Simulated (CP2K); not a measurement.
The system is LiH.

```xyz
2
Lattice="2.8804 0.0000 0.0000 1.4402 2.4945 0.0000 1.4402 0.8315 2.3518" Properties=species:S:1:pos:R:3 pbc="T T T"
Li    0.0000    0.0000    0.0000
H     2.8804    1.6630    1.1759
```

```yaml
Program: CP2K 2026.2
Task: relaxation of cell and atoms
Functional: PBE
Dispersion: D2
Potentials_or_basis: POTENTIAL_UZH Li GTH-PBE-q3, H GTH-PBE-q1; DZVP-MOLOPT-PBE-GTH basis
Density_cutoff: 7483 eV
k_mesh: 9 × 9 × 9
Occupations: fermi-dirac, width 0.05 eV
Spin: no spin polarisation
```

At the start: pressure -8.4 GPa; volume 8.45 Å³/atom.

Q: How do energy, volume and symmetry change on relaxing?

A: Over 7 steps the energy falls by 41.1 meV/atom and the volume is 7.06 Å³/atom (-16.5 %); space group R-3m (No. 166, to 0.05 Å).

The path:
```csv
step,energy change (eV),largest force (eV/Å),volume (Å³)
1,0.0000,0.0000,16.90
2,-0.0037,0.0000,16.83
3,-0.0409,0.0000,12.75
4,-0.0814,0.0000,14.51
5,-0.0824,0.0000,14.16
6,-0.0822,0.0000,14.12
7,-0.0822,0.0000,14.12
```

Final structure:
```yaml
crystal:
  lattice:
    - [2.74940, 0.00000, 0.00000]
    - [1.44018, 2.34323, 0.00000]
    - [1.44018, 0.83148, 2.19139]
  atoms:
    - { symbol: Li, position: [0.00000, 0.00000, 0.00000] }
    - { symbol: H, position: [0.50000, 0.50000, 0.50000] }
```

Caveat: the volume moved by over 15 % at a fixed basis, so the end points are rough; the basis of atomic orbitals isn't converged, which shifts pressures, moduli and gaps; the run breaks the cell's symmetry a little.

Time and hardware: the PBE+D2 cell relaxation behind this (2 atoms in its input) took 3.4 min (wall time) on one thread of Intel Xeon 6975P-C (Granite Rapids). Command: `OMP_NUM_THREADS=1 cp2k.psmp -i lih_vcrelax.inp -o lih_vcrelax.out`. The host was shared with other jobs, which can slow a run.
